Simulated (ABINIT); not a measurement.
Runs of ABINIT 10.8.3 (patched build) on TlBi2. It takes space group P6/mmm (No. 191, hexagonal). The conventional cell has a = 5.709 Å, b = 5.709 Å, c = 3.394 Å, α = 90.00°, β = 90.00°, γ = 120.00°. Bi (site symmetry -6m2) is surrounded by 5 Bi at 3.30 to 3.39 Å and 6 Tl at 3.71 Å. Around Tl (site symmetry 6/mmm) lie 2 Tl at 3.39 Å and 12 Bi at 3.71 Å. The cell is a database's computed one.

```csv
potentials or basis,cutoff (eV),fine-grid cutoff,gap on the mesh (eV),pressure (GPa)
PseudoDojo NC SR PBE v0.4.1 standard,1088,-,none,-0.8
"unnamed-code PAW PBE default generated set, frozen core",490,979.61 eV,none,0.0
JTH PAW PBE v2.0,707,1306.15 eV,none,(a)
SG15 NC PBE v1.2,707,-,none,-1.3
```

Alike in all rows: task single point; level r2SCAN; no spin polarisation; cell as given; k mesh 5 × 5 × 6; smearing fermi-dirac 0.05 eV.

Problem. Estimate the missing entries.

Solution. (a) -0.4.

Caveats: spin-orbit coupling is left out, which moves the levels of the heavy elements; the potentials were made for another functional, which shifts forces and pressure (some runs); the PAW data sets were made with another functional, which shifts forces and pressure a little (some runs); a meta-GGA on potentials with a model core is unreliable (some runs).

A k mesh can miss the band edges, and the runs leave out spin-orbit coupling on Bi, Tl.

A gap of «none» marks a metal or a gap under the smearing width.

Run times: 4 timed runs behind this (r2SCAN single point; inputs of 3 atoms) needed 36 s to 4.3 min of wall time each, on 4 MPI ranks of Intel Xeon 6975P-C (Granite Rapids). Launch command: `mpirun --bind-to none -np 4 abinit run.abi > log 2>&1`. The hosts were shared with other jobs, which can slow a run.
